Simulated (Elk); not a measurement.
**YbPd3: levels along high-symmetry lines**

```
Yb Pd
1.0
     4.04600    0.00000    0.00000
     0.00000    4.04600    0.00000
     0.00000    0.00000    4.04600
Yb Pd
1 3
Direct
  0.00000 0.00000 0.00000
  0.00000 0.50000 0.50000
  0.50000 0.00000 0.50000
  0.50000 0.50000 0.00000
```

Atom numbers follow the list: Yb1, Pd2, Pd3, Pd4.

The cell comes from COD entry 1522938, which wasn't checked; take it as a given geometry.

Spin polarisation is left out, and whether a magnetic state lies lower isn't shown here. Semilocal functionals without U also describe localised f shells poorly.

Spin–orbit coupling is left out, though it moves levels of the heavy atoms by tenths of an eV or more.

Level of theory: Elk 11.2.3 with local patches, DFT, PBE, all-electron APW+lo, Dirac cores, scalar-relativistic bands.

Settings: a Γ-centred 7×7×7 k mesh, Fermi–Dirac smearing of 0.0272 eV, R·Kmax = 8 on the mean sphere radius, lmax = 10, no spin polarisation; no run of a second program bears this one out, and levels, gaps and moments can depend on Elk's basis and start.

Points in fractions of the reciprocal vectors of this cell: Γ (0, 0, 0), X (0, 0.5, 0), M (0.5, 0.5, 0), R (0.5, 0.5, 0.5). The path joins them by straight lines in the order Γ–X–M–Γ–R–X–R–M; legs that retrace an earlier one aren't tabulated. Energies are in eV from the Fermi level.

Q: Is there a gap?

A: None at this level of theory (metallic, semimetallic, or a small gap that the functional closes).

Q: List the levels between -14 and 8 eV at the symmetry points.

A: 
Γ: -6.45, -4.56 (×2), -4.54, -4.21 (×3), -2.08 (×3), -0.82 (×2), -0.28 (×4), -0.27 (×3), -0.26, 0.15 (×3), 3.95 (×3), 4.66 (×2), 7.71 (×3)
X: -4.24, -4.08, -3.70, -3.65, -3.35, -2.87 (×2), -2.79, -2.49 (×2), -1.66, -1.58 (×2), -1.57, -1.37, -0.77, -0.20, -0.19 (×2), -0.13 (×2), -0.10, -0.03, 0.14, 3.27 (×2), 3.92, 5.71, 7.36
M: -3.40 (×2), -3.16, -3.15, -2.75, -2.69, -2.60 (×2), -2.49 (×2), -2.02, -1.89, -1.76 (×2), -1.63, -1.19, -0.37, -0.21 (×2), -0.19, -0.17, -0.15 (×2), 0.03, 2.31 (×2), 4.28 (×2), 6.25, 7.48
R: -4.46 (×3), -4.42, -2.70 (×3), -1.97 (×3), -1.71 (×2), -0.43, -0.28 (×3), -0.25 (×3), -0.18 (×3), 1.12, 2.12 (×3), 3.38 (×3), 7.50 (×2)

Time and hardware: the Elk run behind this (4 atoms in its input) needed 83 s of wall time on one thread (processor not recorded).
